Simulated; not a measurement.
# HgTe: one cell under several functionals, part 2 of 2

Aim: hold the geometry of HgTe and change the functional (LDA, PBEsol, r²SCAN), with LAPW and PAW, to see how pressure and electronic structure move. Some runs scale the volume too.

Several functionals; a database cell (COD).

## (9) PBEsol, PAW, volume × 0.96

input.yaml

```yaml
crystal:
  lattice:
    - [0.0, 3.1799338486, 3.1799338486]
    - [3.1799338486, 0.0, 3.1799338486]
    - [3.1799338486, 3.1799338486, 0.0]
  atoms:
    - { symbol: Hg, position: [0.0, 0.0, 0.0] }
    - { symbol: Te, position: [0.75, 0.75, 0.75] }
kpoints:
  mp_grid: { grid: [9, 9, 9] }
scf:
  occupations: { method: fermi_dirac, width: 0.05 }
hamiltonian:
  xc: pbesol
  pseudopotentials: { kind: paw }
output:
  forces: true
  stress: true
  eigenvalues: true
  efg: { contact_densities: true }
```

The run is started by

```
$ dft run input.yaml --threads 1 --pin off --max-ram 2048MiB --backend cpu --events-out ev --progress --plain --runs-dir out
```

What it wrote (excerpt; [...] marks lines left out):

```text
Te, Hg: output.efg is read without spin–orbit coupling, which moves field gradients at and beside such atoms by some per cent and up to a factor of two; PAW files take it under magnetization.noncollinear and magnetization.spin_orbit
[...]
Pseudopotentials: kind: paw
Pseudopotential: Hg, paw, valence charge 20, recommended cutoff 420 eV (normal)
Pseudopotential: Te, paw, valence charge 16, recommended cutoff 420 eV (normal)
Functional definition: PBEsol
[...]
Crystal: 2 atoms, lattice volume = 64.311 Å³
Basis set: ecut = 420 eV, 1243 PW (Γ), exchange–correlation on 64×64×64 points (8 copies of the dense FFT grid, shifted against one another)
Bands: 22, of which v1, the nominal top of the filled ones, is band 18 counted from 1 (17 counted from 0)
Symmetry: 24 space group operations
Space group: F-43m (ITA 216), of the structure as read, at distance tolerance 4.0e-5 Å
[...]
Free energy (F): -20569.766830 eV
[...]
E sigma→0 (E₀):  -20569.766614 eV
Entropy (-TS):   -0.000432 eV (-0.216 meV/atom)
Fermi energy:    9.454331 eV
[...]
--- Forces (eV/Å), atoms counted from 1 ---
  atom   1  Hg    -0.00000000     0.00000000     0.00000000
  atom   2  Te     0.00000000    -0.00000000     0.00000000
[...]
--- Stress (GPa, compression-positive) ---
        3.523214      -0.000000      -0.000000
       -0.000000       3.523214       0.000000
       -0.000000       0.000000       3.523214
  P = ⅓ Tr σ = 3.5232 GPa (35.232 kbar)
--- PAW observables at the nuclei: V_zz in 10²¹ V/m², potentials from the cell's mean, atoms counted from 1 ---
  atom   1  Hg V_zz =    +0.000000   η = 0.0000   by run symmetry: forbidden
            electrostatic potential = -16789.296285 V   contact ρ = 14111583.920881 e/Å³
  atom   2  Te V_zz =    -0.000000   η = 0.0000   by run symmetry: forbidden
            electrostatic potential = -8648.285098 V   contact ρ = 1466650.213620 e/Å³
--- Band table (eV; the first three rows and the last of 35) ---
[... band rows left out ...]
[...]
```

Wall time 6.7 s (1 thread of Arm Neoverse V2, shared host); peak memory 0.42 GiB.

Read from it: pressure 3.52 GPa; no gap.

## (10) r²SCAN, LAPW

input.yaml

```yaml
crystal:
  lattice:
    - [0.0, 3.2235, 3.2235]
    - [3.2235, 0.0, 3.2235]
    - [3.2235, 3.2235, 0.0]
  atoms:
    - { symbol: Hg, position: [0.0, 0.0, 0.0] }
    - { symbol: Te, position: [0.75, 0.75, 0.75] }
kpoints:
  mp_grid: { grid: [9, 9, 9] }
  band_path:
    path:
      - [0.0, 0.0, 0.0]
      - [-0.5, -0.5, 0.0]
      - [-0.375, -0.375, 0.25]
      - [-0.375, 0.0, 0.375]
      - [0.0, 0.0, 0.0]
      - [0.0, 0.0, 0.5]
      - [-0.5, -0.25, 0.25]
      - [-0.5, -0.5, 0.0]
    npoints: 5
scf:
  occupations: { method: fermi_dirac, width: 0.05 }
hamiltonian:
  xc: r2scan
  pseudopotentials: { kind: all_electron, lapw: { basis_error: 0.0005 } }
output:
  forces: true
  stress: true
  eigenvalues: true
```

The run is started by

```
$ dft run input.yaml --threads 1 --pin off --max-ram 2048MiB --backend cpu --events-out ev --progress --plain --runs-dir out
```

What it wrote (excerpt; [...] marks lines left out):

```text
LAPW: plane waves up to 8.574 Å⁻¹, error target 5.0e-4 eV per atom; small_component_spin mean_spin; Te in spheres of 1.379 Å, 24 of its electrons in bands, Dirac shells []; Hg in spheres of 1.413 Å, 44 of its electrons in bands, Dirac shells []
[...]
[... 3 set-up lines as earlier in the session ...]
Functional definition: r2SCAN
[...]
Crystal: 2 atoms, lattice volume = 66.990 Å³
Basis set: ecut = 280.09568184110765 eV, 725 PW (Γ), exchange–correlation at level 3
Bands: 41, of which v1, the nominal top of the filled ones, is band 34 counted from 1 (33 counted from 0)
[... 2 set-up lines as earlier in the session ...]
[...]
the basis was enlarged: its passes take 959.2 KiB over the memory plan, 1 of 1 planned eigensolver slots
[...]
SCF iter   8: F=-718802.569773 eV  HF=-718802.569773 eV  |F-HF|=5.94e-9  |Δ(HF+E_count)|=   1.32e-7  Δρ=1.31e-6  dr2=5.99e-10  dr2_τ=1.23e-9  ethr=4.04e-11  ⟨swp⟩=3.0  Hψ=4484  notcnv=0
[...]
NSCF: frozen V_eff on 36 k-points
SCF converged after 8 iterations
Free energy (F): -718802.569773 eV
[...]
E sigma→0 (E₀):  -718802.569547 eV
Entropy (-TS):   -0.000452 eV (-0.226 meV/atom)
Fermi energy:    10.813160 eV
[...]
--- Forces (eV/Å), atoms counted from 1 ---
  atom   1  Hg     0.00000000    -0.00000000     0.00000000
  atom   2  Te    -0.00000000     0.00000000    -0.00000000
[...]
--- Stress (GPa, compression-positive) ---
        2.692137       0.000000      -0.000000
        0.000000       2.692137       0.000000
       -0.000000       0.000000       2.692137
  P = ⅓ Tr σ = 2.6921 GPa (26.921 kbar)
--- Band table (eV; the first three rows and the last of 35) ---
[...]
```

Run time: 60 s. Hardware: 1 thread of Arm Neoverse V2, shared host; peak memory 0.47 GiB.

Result: pressure 2.69 GPa; no gap.

## (11) r²SCAN, PAW

Edit input.yaml of step 10 so:

```diff
@@ -25,3 +25,3 @@
   xc: r2scan
-  pseudopotentials: { kind: all_electron, lapw: { basis_error: 0.0005 } }
+  pseudopotentials: { kind: paw }
 output:
@@ -30 +30,2 @@
   eigenvalues: true
+  efg: { contact_densities: true }
```

The run is started by

```
$ dft run input.yaml --threads 1 --pin off --max-ram 2048MiB --backend cpu --events-out ev --progress --plain --runs-dir out
```

What it wrote (excerpt; [...] marks lines left out):

```text
Te, Hg: output.efg is read without spin–orbit coupling, which moves field gradients at and beside such atoms by some per cent and up to a factor of two; PAW files take it under magnetization.noncollinear and magnetization.spin_orbit
[...]
[... 1 set-up line as earlier in the session ...]
Pseudopotential: Hg, paw, valence charge 20, recommended cutoff 500 eV (meta_gga)
Pseudopotential: Te, paw, valence charge 16, recommended cutoff 500 eV (meta_gga)
[... 1 set-up line as earlier in the session ...]
[...]
Crystal: 2 atoms, lattice volume = 66.990 Å³
Basis set: ecut = 500 eV, 1687 PW (Γ), exchange–correlation on 144×144×144 points (64 copies of the dense FFT grid, shifted against one another)
Bands: 22, of which v1, the nominal top of the filled ones, is band 18 counted from 1 (17 counted from 0)
[... 2 set-up lines as earlier in the session ...]
[...]
Free energy (F): -20823.011904 eV
[...]
E sigma→0 (E₀):  -20823.011678 eV
Entropy (-TS):   -0.000452 eV (-0.226 meV/atom)
Fermi energy:    8.693056 eV
[...]
--- Forces (eV/Å), atoms counted from 1 ---
  atom   1  Hg    -0.00000000     0.00000000     0.00000000
  atom   2  Te     0.00000000    -0.00000000    -0.00000000
[...]
--- Stress (GPa, compression-positive) ---
        2.702075       0.000000      -0.000000
       -0.000000       2.702075       0.000000
       -0.000000       0.000000       2.702075
  P = ⅓ Tr σ = 2.7021 GPa (27.021 kbar)
--- PAW observables at the nuclei: V_zz in 10²¹ V/m², potentials from the cell's mean, atoms counted from 1 ---
  atom   1  Hg V_zz =    -0.000000   η = 0.0000   by run symmetry: forbidden
            electrostatic potential = -16788.772684 V   contact ρ = 14123106.164114 e/Å³
  atom   2  Te V_zz =    -0.000000   η = 0.0000   by run symmetry: forbidden
            electrostatic potential = -8647.689103 V   contact ρ = 1467816.136248 e/Å³
--- Band table (eV; the first three rows and the last of 35) ---
[... band rows left out ...]
[...]
```

Wall time 20 s (1 thread of Arm Neoverse V2, shared host); peak memory 0.6 GiB.

In short: pressure 2.70 GPa; no gap.

## (12) r²SCAN, LAPW, volume × 1.04

input.yaml

```yaml
crystal:
  lattice:
    - [0.0, 3.2659193382, 3.2659193382]
    - [3.2659193382, 0.0, 3.2659193382]
    - [3.2659193382, 3.2659193382, 0.0]
  atoms:
    - { symbol: Hg, position: [0.0, 0.0, 0.0] }
    - { symbol: Te, position: [0.75, 0.75, 0.75] }
kpoints:
  mp_grid: { grid: [9, 9, 9] }
scf:
  occupations: { method: fermi_dirac, width: 0.05 }
hamiltonian:
  xc: r2scan
  pseudopotentials: { kind: all_electron, lapw: { basis_error: 0.0005 } }
output:
  forces: true
  stress: true
  eigenvalues: true
```

The run is started by

```
$ dft run input.yaml --threads 1 --pin off --max-ram 2048MiB --backend cpu --events-out ev --progress --plain --runs-dir out
```

What it wrote (excerpt; [...] marks lines left out):

```text
LAPW: plane waves up to 8.438 Å⁻¹, error target 5.0e-4 eV per atom; small_component_spin mean_spin; Te in spheres of 1.396 Å, 24 of its electrons in bands, Dirac shells []; Hg in spheres of 1.433 Å, 44 of its electrons in bands, Dirac shells []
[...]
[... 4 set-up lines as earlier in the session ...]
[...]
Crystal: 2 atoms, lattice volume = 69.670 Å³
Basis set: ecut = 271.2871608410938 eV, 725 PW (Γ), exchange–correlation at level 3
Bands: 41, of which v1, the nominal top of the filled ones, is band 34 counted from 1 (33 counted from 0)
[... 2 set-up lines as earlier in the session ...]
[...]
the basis was enlarged: its passes take 862.6 KiB over the memory plan, 1 of 1 planned eigensolver slots
[...]
SCF iter   8: F=-718802.598253 eV  HF=-718802.598253 eV  |F-HF|=6.29e-9  |Δ(HF+E_count)|=   1.51e-7  Δρ=1.35e-6  dr2=7.04e-10  dr2_τ=1.25e-9  ethr=4.39e-11  ⟨swp⟩=3.0  Hψ=4483  notcnv=0
[...]
SCF converged after 8 iterations
Free energy (F): -718802.598253 eV
[...]
E sigma→0 (E₀):  -718802.598014 eV
Entropy (-TS):   -0.000477 eV (-0.238 meV/atom)
Fermi energy:    10.102804 eV
[...]
--- Forces (eV/Å), atoms counted from 1 ---
  atom   1  Hg     0.00000000    -0.00000000    -0.00000000
  atom   2  Te    -0.00000000     0.00000000    -0.00000000
[...]
--- Stress (GPa, compression-positive) ---
        0.787205       0.000000      -0.000000
        0.000000       0.787205       0.000000
       -0.000000       0.000000       0.787205
  P = ⅓ Tr σ = 0.7872 GPa (7.872 kbar)
--- Band table (eV; the first three rows and the last of 35) ---
[...]
```

It took 49 s on 1 thread of Arm Neoverse V2, shared host; peak memory 0.47 GiB.

In short: pressure 0.79 GPa; no gap.

## (13) r²SCAN, PAW, volume × 1.04

Edit input.yaml of step 12 so:

```diff
@@ -14,3 +14,3 @@
   xc: r2scan
-  pseudopotentials: { kind: all_electron, lapw: { basis_error: 0.0005 } }
+  pseudopotentials: { kind: paw }
 output:
@@ -19 +19,2 @@
   eigenvalues: true
+  efg: { contact_densities: true }
```

The run is started by

```
$ dft run input.yaml --threads 1 --pin off --max-ram 2048MiB --backend cpu --events-out ev --progress --plain --runs-dir out
```

What it wrote (excerpt; [...] marks lines left out):

```text
Te, Hg: output.efg is read without spin–orbit coupling, which moves field gradients at and beside such atoms by some per cent and up to a factor of two; PAW files take it under magnetization.noncollinear and magnetization.spin_orbit
[...]
[... 4 set-up lines as earlier in the session ...]
[...]
Crystal: 2 atoms, lattice volume = 69.670 Å³
Basis set: ecut = 500 eV, 1807 PW (Γ), exchange–correlation on 144×144×144 points (64 copies of the dense FFT grid, shifted against one another)
Bands: 22, of which v1, the nominal top of the filled ones, is band 18 counted from 1 (17 counted from 0)
[... 2 set-up lines as earlier in the session ...]
[...]
Free energy (F): -20823.040548 eV
[...]
E sigma→0 (E₀):  -20823.040309 eV
Entropy (-TS):   -0.000477 eV (-0.239 meV/atom)
Fermi energy:    8.064283 eV
[...]
--- Forces (eV/Å), atoms counted from 1 ---
  atom   1  Hg    -0.00000000     0.00000000     0.00000000
  atom   2  Te     0.00000000    -0.00000000     0.00000000
[...]
--- Stress (GPa, compression-positive) ---
        0.795708       0.000000      -0.000000
        0.000000       0.795708       0.000000
       -0.000000       0.000000       0.795708
  P = ⅓ Tr σ = 0.7957 GPa (7.957 kbar)
--- PAW observables at the nuclei: V_zz in 10²¹ V/m², potentials from the cell's mean, atoms counted from 1 ---
  atom   1  Hg V_zz =    +0.000000   η = 0.0000   by run symmetry: forbidden
            electrostatic potential = -16788.202676 V   contact ρ = 14123100.702575 e/Å³
  atom   2  Te V_zz =    +0.000000   η = 0.0000   by run symmetry: forbidden
            electrostatic potential = -8647.078158 V   contact ρ = 1467818.659264 e/Å³
--- Band table (eV; the first three rows and the last of 35) ---
[... band rows left out ...]
[...]
```

Wall time 14 s (1 thread of Arm Neoverse V2, shared host); peak memory 0.6 GiB.

Result: pressure 0.80 GPa; no gap.

## (14) Functionals side by side

```
                        run  pressure (GPa)  SCF cycles, all passes
                  LDA, LAPW           -0.25                       7
                   LDA, PAW           -0.26                       6
   LDA, LAPW, volume × 1.04           -1.88                       7
    LDA, PAW, volume × 1.04           -1.89                       6
               PBEsol, LAPW            1.33                       7
                PBEsol, PAW            1.32                       6
PBEsol, LAPW, volume × 0.96            3.53                       7
 PBEsol, PAW, volume × 0.96            3.52                       6
               r²SCAN, LAPW            2.69                       8
                r²SCAN, PAW            2.70                       6
r²SCAN, LAPW, volume × 1.04            0.79                       8
 r²SCAN, PAW, volume × 1.04            0.80                       6
```

## (15) Outcome

The summary covers parts 1 to 2.

| quantity | value |
| --- | --- |
| pressure, LDA (LAPW) | -0.25 GPa |
| pressure, PBEsol (LAPW) | 1.33 GPa |
| pressure, r²SCAN (LAPW) | 2.69 GPa |
| pressure, LDA, LAPW, volume × 1.04 | -1.88 GPa |
| pressure, PBEsol, LAPW, volume × 0.96 | 3.53 GPa |
| pressure, r²SCAN, LAPW, volume × 1.04 | 0.79 GPa |

In words: LAPW pressures run LDA (-0.2 GPa) < PBEsol (1.3 GPa) < r²SCAN (2.7 GPa); a lower pressure means a smaller equilibrium volume. A straight line through the two LDA volumes puts zero pressure near 33.29 Å³/atom. A straight line through the two r²SCAN volumes puts zero pressure near 35.39 Å³/atom. Over the pairs set side by side here (LDA, LDA, PBEsol, PBEsol, r²SCAN, r²SCAN), PAW stays within 0.01 GPa of LAPW. Spin-orbit coupling is left out, though the cell holds Hg; in elements this heavy it can shift bands and gaps by tenths of an eV.
